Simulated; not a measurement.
## Does relaxation matter for the field gradients of SO₃?

Start: a structure deposited in the COD, taken as it stands.

Space group P2_1/c (No. 14); a = 6.2000, b = 4.0600, c = 9.3100 Å, β = 109.83°.

```csv
site,Wyckoff,site symmetry,x,y,z
S,4e,1,0.1710,0.0250,0.2940
O5,4e,1,0.0010,0.2750,0.1690
O9,4e,1,0.2700,0.2000,0.4310
O13,4e,1,0.2810,0.8500,0.2070
```

One atom of each set is listed.

The numbers come from a DFT calculation (PBE, plane waves and PAW, scalar-relativistic, 420 eV cutoff, Γ-centred 4×5×3 k-points, Fermi–Dirac smearing 0.02 eV).

The largest force at the start is 1.1 eV/Å. Relaxing the ions at fixed cell moves them by 0.105 Å at most (atom 14, O) and 0.080 Å rms. End positions:

S (0.1794, 0.0343, 0.2932)
O5 (0.0035, 0.2843, 0.1675)
O9 (0.2852, 0.2029, 0.4333)
O13 (0.2944, 0.8654, 0.2066)

```csv
site,moved (Å),first shell before,first shell after,V_zz before (10²¹ V/m²),η before
S,0.067,4 O at 1.41–1.63 Å,4 O at 1.42–1.65 Å,-10.37,0.44
O5,0.045,"2 S at 1.59–1.63 Å, angle 124°","2 S at 1.65 Å, angle 124°",16.73,0.60
O9,0.090,1 S at 1.41 Å,1 S at 1.42 Å,10.91,0.04
O13,0.105,1 S at 1.41 Å,1 S at 1.42 Å,11.41,0.11
```

Task: What are V_zz and η after the relaxation?

Result: 

| site | V_zz after | η after | change of V_zz |
| --- | --- | --- | --- |
| S | -9.55 | 0.40 | +0.82 |
| O5 | 17.02 | 0.70 | +0.29 |
| O9 | 11.72 | 0.12 | +0.81 |
| O13 | 11.72 | 0.11 | +0.31 |

The largest change of V_zz is on S, from -10.37 to -9.55. The whole tensor moves most on O13, by 2.13 along its most changed direction. In per cent, |V_zz| changes by -8 on S, +2 to +7 on O (all sites that start above 0.5).

Cost: of two timed runs behind this (inputs of 16 atoms), the shorter took 31 s of wall time and the longer 2.4 min, on one thread of Arm Neoverse V1. Launch command: `dft run input.yaml --threads 1 --pin off --max-ram 3072MiB --backend cpu --events-out ev --progress --plain --runs-dir out`. The hosts were shared, so the times are rough. The program was a development build.
